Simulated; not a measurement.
What does this script print? It uses an electronic-structure code through its Python package.

The script reads `lisi_lisi.vasp`:
```text
LiSi
1.0
   0.00000000    3.11060500    3.11060500
   3.11060500    0.00000000    3.11060500
   3.11060500    3.11060500    0.00000000
Li Si
2 2
Direct
   0.50000000    0.50000000    0.50000000
   0.75000000    0.75000000    0.75000000
   0.25000000    0.25000000    0.25000000
   0.00000000    0.00000000    0.00000000
```

The script reads `lisi_li.vasp`:
```text
Li
1.0
  -1.75465000    1.75465000    1.75465000
   1.75465000   -1.75465000    1.75465000
   1.75465000    1.75465000   -1.75465000
Li
1
Direct
   0.00000000    0.00000000    0.00000000
```

Contents of `lisi_si.cif`:
```cif
data_Si
_cell_length_a 3.837553
_cell_length_b 3.837553
_cell_length_c 3.837553
_cell_angle_alpha 60.00000
_cell_angle_beta 60.00000
_cell_angle_gamma 60.00000
_symmetry_space_group_name_H-M 'P 1'
_symmetry_Int_Tables_number 1
loop_
_symmetry_equiv_pos_as_xyz
'x, y, z'
loop_
_atom_site_label
_atom_site_type_symbol
_atom_site_fract_x
_atom_site_fract_y
_atom_site_fract_z
Si1 Si    0.750000    0.750000    0.750000
Si2 Si    0.500000    0.500000    0.500000
```

`formation_lisi.py`
```python
'''Is LiSi bound against its elements, after relaxing cells and atoms.'''

from collections import Counter
import warnings

import dft as az
from ase.io import read
import numpy as np


def ground_state(name, crystal):
    calc = (
        crystal.calculation()
        .functional('pbesol')
        .scf(tolerance=1e-09)
        .basis(500)
        .kpoints(spacing=0.14)
        .occupations('fermi_dirac', width=0.05)
        .stress()
    )
    calc = calc.relax(force_tolerance=0.02, max_steps=40, cell=True)
    return calc.run()


def counts(outcome):
    return Counter(site.symbol for site in outcome.lattice.sites)

def formation_energy(outcome, mu):
    n = counts(outcome)
    return (outcome.report['energy_sigma0_ev'] - sum(k * mu[element] for element, k in n.items())) / sum(n.values())


def volume_per_atom(outcome):
    return abs(np.linalg.det(outcome.lattice.cell_ang)) / len(outcome.lattice.sites)

warnings.simplefilter('ignore')

phases = {}
atoms = read('lisi_lisi.vasp', format='vasp')
lisi = az.Crystal.from_ase(atoms)
phases['LiSi'] = lisi
atoms = read('lisi_li.vasp', format='vasp')
li = az.Crystal.from_ase(atoms)
phases['Li'] = li
atoms = read('lisi_si.cif')
si = az.Crystal.from_ase(atoms)
phases['Si'] = si

done = {name: ground_state(name, crystal) for name, crystal in phases.items()}

# energy of one atom in its reference phase
references = {'Li': 'Li', 'Si': 'Si'}
mu = {element: done[name].report['energy_sigma0_ev'] / len(done[name].lattice.sites) for element, name in references.items()}

target = done['LiSi']
heat = formation_energy(target, mu)
n = counts(target)
print('cell content:', dict(n), ' volume', round(volume_per_atom(target), 3), 'A^3/atom')
print('formation energy', round(heat, 4), 'eV/atom,', round(heat * sum(n.values()), 4), 'eV per cell')
print('bound against the elements' if heat < 0 else 'unbound against the elements')
```

`python formation_lisi.py` gives:
```text
cell content: {<Element.LI: 'Li'>: 2, <Element.SI: 'Si'>: 2}  volume 14.694 A^3/atom
formation energy 0.0393 eV/atom, 0.1574 eV per cell
unbound against the elements
```

Notes:
- The program warned that this SCF threshold is loose for forces or stresses.
- The cells come from databases of deposited and of computed structures, and not all need be stable phases.
- The compound is the structure given, not necessarily its lowest; energies are at zero temperature, with no correction for gases. A semilocal functional's error on such energies is often 0.05 to 0.1 eV an atom, and 0.1 to 0.3 eV against gases such as O2 or F2.
- The script silences warnings, which a real study should read.
- Hardware and time: 27 s on 1 thread of Arm Neoverse V2 (shared host), peak memory 0.52 GiB.
